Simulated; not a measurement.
# Ga: a single-point run

Aim: a sound single-point run of Ga. The structure is shown as the input types it.

Computed with an electronic-structure code (DFT, PBE, PAW with the program's default frozen-core files, scalar-relativistic, unless a step's input says otherwise).

3 further runs of the same task are left out: 3 that didn't finish. Runs told in other sessions of the task aren't counted.

## (1) The structure to begin with

It takes space group P-1 (No. 2, triclinic). The conventional cell has a = 2.900 Å, b = 3.170 Å, c = 4.289 Å, α = 88.53°, β = 71.38°, γ = 88.86°. Around Ga (site symmetry 1) lie 8 Ga at 2.66 to 2.90 Å.

Structure file:

```
Ga
1.0
     1.49065   -4.07950    0.02615
     1.40935    4.05050   -0.05515
    -0.03170   -0.03170    3.17000
Ga
2
Cartesian
  1.4719 -3.0061 0.8078
  1.3964 2.9454 2.3332
```

## (2) The run

The input, input.yaml:

```yaml
crystal:
  lattice:
    - [1.49065, -4.0795, 0.02615]
    - [1.40935, 4.0505, -0.05515]
    - [-0.0317, -0.0317, 3.17]
  atoms:
    - { symbol: Ga, position: [0.867, 0.133, 0.25] }
    - { symbol: Ga, position: [0.133, 0.867, 0.75] }
kpoints:
  mp_grid: { grid: [15, 15, 13] }
scf:
  occupations: { method: fermi_dirac, width: 0.05 }
  max_iter: 100
hamiltonian:
  xc: pbe
  pseudopotentials: { kind: paw }
output:
  forces: true
  stress: true
  eigenvalues: true
  efg: { contact_densities: true }
basis:
  ecutwfc: "50 eV"
```

Run with:

```
$ dft run input.yaml --threads 1 --pin off --max-ram 2048MiB --backend cpu --events-out ev --progress --plain --runs-dir out
```

What happens when this is run?

The run converged and reported no error, with warnings (cutoff below recommended). It gives a pressure of -1271 GPa and a largest force of 11.4 eV/Å, which is large.

The suspect setting: basis.ecutwfc is 50 eV. The basis cutoff is far too low: the plane waves can't represent the orbitals near the cores. The potentials' recommended cutoff is 420 eV.

To check: delete basis.ecutwfc (the default then holds).

Cost: of two timed runs behind this (inputs of 2 atoms), the shorter needed 9.9 s of wall time and the longer 49 s, on one thread of Arm Neoverse V2. The hosts were shared with other jobs. The program was a development build.
